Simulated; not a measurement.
# MoS2 (R3m): further runs

Runs on MoS2. Level: PBE. Tasks: single point, relaxation of cell and atoms.

Program: an electronic-structure code. These are calculated values, not measurements. Logs are shortened: lines on timing, memory, paths and dates and some standing lists are left out, and cuts for length are marked.

## Step 1: The crystal as given

It takes space group R3m (No. 160, trigonal). Conventional cell: a = 3.160 Å, b = 3.160 Å, c = 18.450 Å, α = 90.00°, β = 90.00°, γ = 120.00°. Around Mo (site symmetry 3m) lie 6 S at 2.39 Å. S (site symmetry 3m) is surrounded by 3 Mo at 2.39 Å. S (site symmetry 3m) is surrounded by 3 Mo at 2.39 Å.

Measurements of this composition are mostly on another form, of space group No. 194.

## Step 2: Single point, PBE

Input file input.yaml:

```yaml
crystal:
  lattice:
    - [1.58, 0.9122134253, 6.15]
    - [-1.58, 0.9122134253, 6.15]
    - [0.0, -1.8244268506, 6.15]
  atoms:
    - { symbol: Mo, position: [0.0, 0.0, 0.0] }
    - { symbol: S, position: [0.417, 0.417, 0.417] }
    - { symbol: S, position: [0.25, 0.25, 0.25] }
hamiltonian:
  xc: pbe
  pseudopotentials: { kind: paw }
kpoints:
  mp_grid: { grid: [10, 10, 10] }
scf:
  occupations: { method: gaussian, width: 0.011 }
output:
  forces: true
  stress: true
  eigenvalues: true
```

Potentials or basis: built-in PAW.

Launch:

```sh
$ dft run input.yaml --threads 2 --pin off --max-ram 5632MiB --backend cpu --events-out ev --progress --plain --runs-dir out
```

Output:

```text
Warning: RAYON_NUM_THREADS=2 ignored (pool sized by the plan → 2); use --threads N
basis.fft_grid_basis auto: the FFT boxes are laid along the combinations [[1, 0, -1], [0, 1, -1], [0, 0, 1]] of the cell's own vectors, 3.160, 3.160 and 6.415 Å long. The dense box has 24×24×45 points. Along the cell's own vectors, as sized, it would have 45×45×45, 3.52 times as many. Of the 6 symmetry operations that the crystal satisfies within crystal.symmetry.tolerance (time reversal apart; of a slab, those that keep its plane) the dense box along the cell's own vectors carries 6, and the one as laid loses 4 of those. basis.fft_grid_basis: typed keeps the cell's own vectors: state it where this run's energies or levels are differenced outside the engine with another run's, or held beside a run that keeps those vectors.
Engine: dft, x86_64-unknown-linux-gnu
Pseudopotentials: kind: paw
Pseudopotential: Mo, paw, valence charge 14, recommended cutoff 420 eV (normal), Mo.paw
Pseudopotential: S, paw, valence charge 6, recommended cutoff 420 eV (normal), S.paw
Functional definition: PBE
  parameter kappa = 0.804
  parameter beta = 0.06672455060314922
  exchange = pbe_x(kappa = kappa, mu = beta*pi^2/3)
  correlation = pbe_c(beta = beta)
Crystal: 3 atoms, lattice volume = 53.184 Å³
Basis set: ecut = 420 eV, 1011 PW (Γ), FFT grids on a1−a3, a2−a3, a3, exchange–correlation on 48×48×90 points (8 copies of the dense FFT grid, shifted against one another)
Bands: 17, of which v1, the nominal top of the filled ones, is band 13 counted from 1 (12 counted from 0)
Symmetry: 6 space group operations
Space group: R3m (ITA 160), of the structure as read, at distance tolerance 3.8e-5 Å
k-points: 116 of 1000 (time reversal used)
Non-local potential: Mo, projectors of the file, l = 0: 3, l = 1: 2, l = 2: 2, l = 3: 1
Non-local potential: S, projectors of the file, l = 0: 2, l = 1: 2, l = 2: 2
PAW form: soft (Blöchl's): semilocal exchange-correlation on the pseudo side does not see the compensation charge
PAW one-centre angular grid: Mo, 590 points (default); XC on 64 Gauss nodes
PAW one-centre angular grid: S, 110 points (default); XC on 64 Gauss nodes
Initial density: superposition of atomic densities (neutral atoms: chi_scale 0, normalization atom), corrected by the library's trained network
Initial wavefunctions: pseudopotential atomic-orbital guess
Functional: x = pbe(κ = 0.804, μ = 0.2195149727645171), c = pbe(β = 0.06672455060314922)
SCF iter   1: F=—  HF=-6762.746042 eV  |F-HF|=—  |Δ(HF+E_count)|=         —  Δρ=5.54e-3  dr2=3.90e-3  ethr=1.77e-3  ⟨swp⟩=6.0  Hψ=11200  notcnv=0
preconditioner: auto → none  [insulator: Δε(μ)=0.959 eV  Ē_g=8.245 eV  σ=0.011 eV  W_gap=1.00  n_scr=16 (ndim 8)  ℏωp=21.6 eV  f_vac=0.016  D(μ)=0.00/eV (n_scr^D=0)  ε∞_Penn≈7.9]
SCF iter   2: F=—  HF=-6762.750423 eV  |F-HF|=—  |Δ(HF+E_count)|=   4.38e-3  Δρ=2.92e-3  dr2=1.58e-3  ethr=1.50e-5  ⟨swp⟩=2.1  Hψ=4337  notcnv=0
SCF iter   3: F=—  HF=-6762.753075 eV  |F-HF|=—  |Δ(HF+E_count)|=   2.65e-3  Δρ=2.20e-3  dr2=6.85e-3  ethr=6.06e-6  ⟨swp⟩=3.5  Hψ=4110  notcnv=0  recentre
SCF iter   4: F=—  HF=-6762.752420 eV  |F-HF|=—  |Δ(HF+E_count)|=   6.55e-4  Δρ=4.25e-4  dr2=1.21e-4  ethr=6.06e-6  ⟨swp⟩=2.6  Hψ=3309  notcnv=0
SCF iter   5: F=—  HF=-6762.752425 eV  |F-HF|=—  |Δ(HF+E_count)|=   5.00e-6  Δρ=1.14e-4  dr2=1.67e-5  ethr=4.66e-7  ⟨swp⟩=2.1  Hψ=2847  notcnv=0
SCF iter   6: F=—  HF=-6762.752422 eV  |F-HF|=—  |Δ(HF+E_count)|=   2.68e-6  Δρ=5.32e-5  dr2=1.17e-6  ethr=6.43e-8  ⟨swp⟩=2.1  Hψ=2621  notcnv=0
SCF iter   7: F=-6762.752423 eV  HF=-6762.752423 eV  |F-HF|=1.24e-7  |Δ(HF+E_count)|=   7.76e-7  Δρ=1.61e-5  dr2=9.46e-8  ethr=3.85e-10  ⟨swp⟩=3.9  Hψ=8730  notcnv=0
SCF 1 converged in 7 iterations: F = -6762.752423 eV  dr2 = 9.46e-8
SCF converged after 7 iterations
Free energy (F): -6762.752423 eV
Harris-Foulkes:  -6762.752423 eV  (|F-HF|=1.24e-7)
Internal energy: -6762.752423 eV  (E = F + TS)
E sigma→0 (E₀):  -6762.752423 eV
Fermi energy:    11.570952 eV
--- Per-component energies (eV) ---
  E_band       = -154.286423
  E_kinetic    = 657.952014
  E_local      = -1989.406126  (includes V_loc(G=0)·N_el)
  E_nonlocal   = 199.331736
  E_hartree    = 768.663011
  E_xc         = -379.222578
  E_vxc        = -405.973584  (∫ρ·V_xc dr)
  E_paw        = -4401.667919  (= ΣΔE_a)
  E_vpaw       = -153.508209  (= ΣTr[D̂ρ^β])
  E_aug_tail   = 0.000037  (compensation charges beyond the density's cutoff)
  E_ewald      = -1618.402598
  E_smearing   = -0.000000  (= −TS)
  E_closure    = -0.000000  (closes the sum)
  Σ components = -6762.752423   (vs F -6762.752423, Δ=0.00e0)
--- Forces (eV/Å), atoms counted from 1 ---
  atom   1  Mo     0.00000000    -0.00000000     0.08641375
  atom   2  S     -0.00000000     0.00000000     0.43477145
  atom   3  S     -0.00000000    -0.00000000    -0.52124582
  max |Σ_I F_I| component: 6.06e-5 eV/Å
--- Stress (GPa, compression-positive) ---
        4.550001       0.000000       0.000000
        0.000000       4.550001       0.000000
        0.000000       0.000000       6.953389
  P = ⅓ Tr σ = 5.3511 GPa (53.511 kbar)
--- Band table (eV; the first three rows and the last of 116) ---
  k-point 0: bands = ["-50.4859", "-24.6489", "-24.4191", "-24.4191", "-4.0439", "-2.3204", "4.0765", "7.6075", "7.6075", "8.7432", "8.7432", "9.8203", "9.9178", "13.1094", "13.1094", "13.5304", "13.5304"]
  k-point 1: bands = ["-50.4819", "-24.6410", "-24.4591", "-24.4281", "-3.8884", "-2.2738", "4.2551", "7.2883", "7.7691", "8.2248", "8.5050", "9.8266", "10.0760", "13.0111", "13.0790", "13.3238", "13.4099"]
  k-point 2: bands = ["-50.4715", "-24.6202", "-24.5625", "-24.4517", "-3.4560", "-2.1442", "4.6714", "6.6309", "7.3404", "7.9891", "8.2098", "9.6405", "9.8179", "12.4064", "13.0170", "13.3551", "13.8897"]
  k-point 115: bands = ["-50.4859", "-24.6490", "-24.4191", "-24.4191", "-3.7994", "-2.7359", "5.0560", "7.5878", "7.5934", "7.5934", "8.7705", "8.7705", "11.0948", "13.2047", "13.2047", "13.3971", "13.3971"]
```

It took 13 s on 2 threads of Intel Xeon at 2.50GHz (Skylake/Cascade Lake), shared host; peak memory 0.43 GiB.

Results:

| Quantity | Value |
| --- | --- |
| Free energy | -6762.7524 eV |
| Pressure | 5.4 GPa |
| Largest force | 0.521 eV/Å |
| Band gap on the k mesh | 0.95 eV, indirect (least direct gap 1.96 eV) |

Forces on the atoms (eV/Å):
```
Mo   0.000  0.000  0.086
S    0.000  0.000  0.435
S    0.000  0.000 -0.521
```

Stress tensor (GPa, compression positive):
```
4.55 0.00 0.00
0.00 4.55 0.00
0.00 0.00 6.95
```

A k mesh can miss the band edges. A hybrid or GW would open this gap; PBE tends to underestimate it.

## Step 3: Relaxation of cell and atoms, PBE

input.yaml, as its differences from that of step 2:

```diff
@@ -15,3 +15,3 @@
 scf:
-  occupations: { method: gaussian, width: 0.011 }
+  occupations: { method: fermi_dirac, width: 0.05 }
 output:
@@ -20 +20,5 @@
   eigenvalues: true
+relax:
+  f_tol: 0.01
+  max_steps: 40
+  cell: { stress_tol: 0.05 }
```

Potentials or basis: built-in PAW.

Launch:

```sh
$ dft run input.yaml --threads 2 --pin off --max-ram 5632MiB --backend cpu --events-out ev --progress --plain --runs-dir out
```

Output:

```text
Warning: RAYON_NUM_THREADS=2 ignored (pool sized by the plan → 2); use --threads N
basis.fft_grid_basis auto: the FFT boxes are laid along the combinations [[1, 0, -1], [0, 1, -1], [0, 0, 1]] of the cell's own vectors, 3.160, 3.160 and 6.415 Å long. The dense box has 24×24×45 points. Along the cell's own vectors, as sized, it would have 45×45×45, 3.52 times as many. Of the 6 symmetry operations that the crystal satisfies within crystal.symmetry.tolerance (time reversal apart; of a slab, those that keep its plane) the dense box along the cell's own vectors carries 6, and the one as laid loses 4 of those. basis.fft_grid_basis: typed keeps the cell's own vectors: state it where this run's energies or levels are differenced outside the engine with another run's, or held beside a run that keeps those vectors.
[... 7 set-up lines as earlier in the session ...]
[... 234 lines left out ...]
  k-point 1: bands = ["-53.4914", "-27.6224", "-27.4614", "-27.4336", "-6.5610", "-5.3158", "1.8695", "4.4520", "4.9225", "5.1101", "5.6454", "6.4186", "7.1579", "9.9543", "9.9888", "10.2235", "10.3769"]
  k-point 2: bands = ["-53.4822", "-27.6039", "-27.5547", "-27.4550", "-6.1557", "-5.1537", "2.2465", "3.8023", "4.2780", "5.1533", "5.3326", "6.3582", "6.8809", "9.4444", "9.8876", "10.1275", "10.8907"]
  k-point 115: bands = ["-53.4950", "-27.6294", "-27.4254", "-27.4254", "-6.6873", "-5.4108", "1.8701", "4.7694", "4.7694", "5.3334", "5.8741", "5.8741", "7.5886", "10.1344", "10.1344", "10.3753", "10.3753"]
--- Relaxed structure (12 steps of the walk, 12 accepted, 2 SCFs on fresh bases) ---
  F+E_penalty+E_count = -6762.82052403 eV   max|allowed force component| = 7.088e-4 eV/Å   (the final SCF, on the basis selected at the relaxed cell)
  cell:  # Å, volume = 65.0711 Å³
    - [1.5926433500042543, 0.919513066848023, 7.405603038649584]
    - [-1.5926433500042543, 0.919513066848023, 7.405603038649584]
    - [-7.776125906151099e-34, -1.839026133696046, 7.405603038649584]
  atoms:
    - { symbol: Mo, position: [0.00011118369028392547, 0.00011118369028392547, 0.00011118369028392543] }
    - { symbol: S, position: [0.4037729057511565, 0.4037729057511565, 0.4037729057511565] }
    - { symbol: S, position: [0.2631159105585596, 0.2631159105585596, 0.2631159105585596] }
```

Wall time 4.7 min (2 threads of Intel Xeon at 2.50GHz (Skylake/Cascade Lake), shared host); peak memory 0.48 GiB.

Results:

```
Free energy                            : -6762.8205 eV
Relaxed volume                         : 21.69 Å³/atom
Relaxed cell                           : a = 7.631 Å, b = 7.631 Å, c = 7.631 Å, α = 24.09°, β = 24.09°, γ = 24.09°
Space group after relaxing (to 0.05 Å) : R3m (No. 160)
Energy gained by relaxing              : 22.7 meV/atom
Ionic steps                            : 14
Pressure after relaxing                : 0.0 GPa
Band gap on the k mesh                 : 1.57 eV, indirect (least direct gap 1.92 eV)
```

The path:
```tsv
step	energy change (eV)	largest force (eV/Å)	volume (Å³)
1	0.0000	0.5212	53.18
2	-0.0451	0.1146	57.58
3	-0.0564	0.1017	58.12
4	-0.0605	0.0527	59.18
5	-0.0628	0.0037	60.81
6	-0.0629	0.0019	61.15
7	-0.0629	0.0004	61.25
8	-0.0660	0.0002	61.25
9	-0.0670	0.0045	62.37
10	-0.0676	0.0258	63.99
11	-0.0676	0.0053	64.37
12	-0.0676	0.0086	65.07
13	-0.0676	0.0008	65.07
14	-0.0681	0.0007	65.07
```

Final structure:
```xyz
3
Lattice="1.5926 0.9195 7.4056 -1.5926 0.9195 7.4056 0.0000 -1.8390 7.4056" Properties=species:S:1:pos:R:3 pbc="T T T"
Mo    0.0000    0.0000    0.0025
S     0.0000    0.0000    8.9705
S     0.0000    0.0000    5.8456
```

Levels at points of the mesh, in eV from the valence-band top:
```tsv
k point	band 11	band 12	band 13	band 14	band 15	band 16
(0.00, 0.00, 0.00)	-1.72	-1.67	-0.40	2.54	2.54	2.80
(0.00, 0.00, -0.50)	-2.02	-1.18	-0.86	2.02	2.51	3.71
(0.00, -0.50, -0.50)	-2.12	-1.20	-0.82	2.02	2.54	3.57
(-0.50, -0.50, -0.50)	-1.71	-1.71	0.00	2.55	2.55	2.79
```

Caveat: the volume moved by over 15 %; the plane-wave basis is chosen anew once the cell has moved, so the energies of steps on either side of that aren't comparable; the volume moved by +22 % from the deposited cell, more than functionals usually miss.
